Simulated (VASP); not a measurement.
# MgTe, ion-clamped dielectric tensor: which settings are enough?

MgTe, F-43m (no. 216), 2 atoms in the cell. PBE, ion-clamped dielectric tensor and Born charges; PAW potentials Te, Mg (PBE set). VASP 6.6.1.

Wanted: high-frequency dielectric tensor within 1 %; Born charges within 0.02 e.

Geometry: relaxed with this functional.

POSCAR:
```
MgTe
1.0
    0.0000000000      3.2538094716      3.2538094716
    3.2538094716      0.0000000000      3.2538094716
    3.2538094716      3.2538094716      0.0000000000
Te Mg
1 1
Direct
    0.2500000000      0.2500000000      0.2500000000
    0.0000000000      0.0000000000      0.0000000000
```

The series start from k mesh: 8x8x8; Plane-wave cutoff (eV): 290; SCF threshold (eV): 1e-8; Precision mode: Accurate; Method: perturbation theory (LEPSILON); Bands in all (NBANDS): default; Projectors in real space: False. Each series keeps the choices made before it, and each single choice may use up half of a tolerance.

## k mesh

| k mesh | High-frequency dielectric tensor | Born charges, largest deviation (e) | SCF iterations |
|---|---|---|---|
| 4x4x4 | 6.69 | 0.208 | 116 |
| 6x6x6 | 5.693 | 0.025 | 106 |
| 8x8x8 | 5.53 | 0.003 | 110 |
| 10x10x10 | 5.501 | 0.000 | 117 |
| 14x14x14 | 5.495 | 0.000 | 114 |
| 16x16x16 (reference) | 5.495 | 0.000 | 108 |

## Plane-wave cutoff (eV)

| Plane-wave cutoff (eV) | High-frequency dielectric tensor | Born charges, largest deviation (e) | SCF iterations |
|---|---|---|---|
| 180 | 5.505 | 0.001 | 102 |
| 220 | 5.501 | 0.001 | 105 |
| 250 | 5.501 | 0.000 | 110 |
| 290 | 5.501 | 0.000 | 117 |
| 350 (reference) | 5.502 | 0.000 | 113 |

## SCF threshold (eV)

| SCF threshold (eV) | High-frequency dielectric tensor | Born charges, largest deviation (e) | SCF iterations |
|---|---|---|---|
| 0.0001 | 5.504 | 0.000 | 65 |
| 1e-5 | 5.505 | 0.000 | 71 |
| 1e-6 | 5.505 | 0.000 | 86 |
| 1e-7 | 5.505 | 0.000 | 94 |
| 1e-8 (reference) | 5.505 | 0.000 | 102 |

## Precision mode

| Precision mode | High-frequency dielectric tensor | Born charges, largest deviation (e) | SCF iterations | Time (s) |
|---|---|---|---|---|
| Accurate | 5.504 | 0.000 | 65 | 48 |
| Normal | 5.504 | 0.000 | 65 | 36 |
| Single | 5.498 | 0.006 | 56 | 48 |

## Method

| Method | High-frequency dielectric tensor | Born charges, largest deviation (e) | SCF iterations | Time (s) |
|---|---|---|---|---|
| perturbation theory (LEPSILON) | 5.504 | 0.000 | 65 | 48 |
| LEPSILON with LPEAD | 5.494 | 0.004 | 47 | 57 |
| LEPSILON with LPEAD, IPEAD 2 | 5.474 | 0.004 | 47 | 54 |

## Empty bands

| Empty bands | High-frequency dielectric tensor | Born charges, largest deviation (e) | SCF iterations | Time (s) |
|---|---|---|---|---|
| default | 5.504 | 0.000 | 65 | 48 |
| one | 5.504 | 0.017 | 59 | 41 |
| many | 5.505 | 0.000 | 62 | 116 |

## Projectors in real space

| Projectors in real space | High-frequency dielectric tensor | Born charges, largest deviation (e) | SCF iterations | Time (s) |
|---|---|---|---|---|
| False | 5.504 | 0.000 | 65 | 48 |
| Auto | 5.504 | 0.000 | 65 | 119 |

## Question

The rows run from the loosest to the tightest (no order: precision mode, method, empty bands, projectors in real space). For each series: choose the loosest value from which every tighter one stays within half of the tolerance; where there is no order, keep the first row unless others stay within half of the tolerance and take at least 30 % less time, and then take the fastest.

## Answer

- k mesh: 10x10x10
- Plane-wave cutoff (eV): 180
- SCF threshold (eV): 0.0001
- Precision mode: Accurate
- Method: perturbation theory (LEPSILON)
- Empty bands: default
- Projectors in real space: False

## All choices together

| Input | High-frequency dielectric tensor | Born charges, largest deviation (e) | Time (s) |
|---|---|---|---|
| program defaults, k mesh 4x4x4 (naive) | 6.628 | 0.205 | 8.0 |
| chosen settings | 5.504 | 0.000 | 48 |
| reference settings throughout | 5.495 | 0.000 | 523 |

The tolerance is met.

## The input

INCAR:
```
  PREC = Accurate
  ENCUT = 180
  EDIFF = 1E-4
  ISMEAR = 0
  SIGMA = 0.02
  LREAL = F
  LASPH = T
  ALGO = Normal
  NELM = 120
  LWAVE = F
  LCHARG = F
  GGA = PE
  LEPSILON = T
  KPAR = 2
```

KPOINTS:
```
Automatic mesh
0
Gamma
  10 10 10
  0 0 0
```

Commands:
```
cat potpaw_PBE.64/Te/POTCAR potpaw_PBE.64/Mg/POTCAR > POTCAR
mpirun -np 2 vasp_std > vasp.out
```

Limits: there is no spin-orbit coupling, which changes the gap and with it the response; differences of forces, stresses or dipoles magnify SCF noise, so a threshold of 1e-7 eV is safer than a looser one that happens to pass; the cell was relaxed beforehand at a higher cutoff and on a dense mesh; whether these settings would do for relaxing it wasn't tried.

The chosen input took VASP 6.6.1 48 s on 2 cores (Intel Xeon Platinum 8259CL @ 2.50GHz (Skylake/Cascade Lake)), a shared host.

## An input that fails: band parallelism (NCORE) with linear response

VASP's message: VASP internal routines have requested a change of the k-point set. Unfortunately, this is only possible if NPAR=number of nodes. Please remove the tag NPAR from the INCAR file and restart the ….

Changes against the starting input:
```
- KPAR = 2
+ KPAR = 1
+ NCORE = 2
```
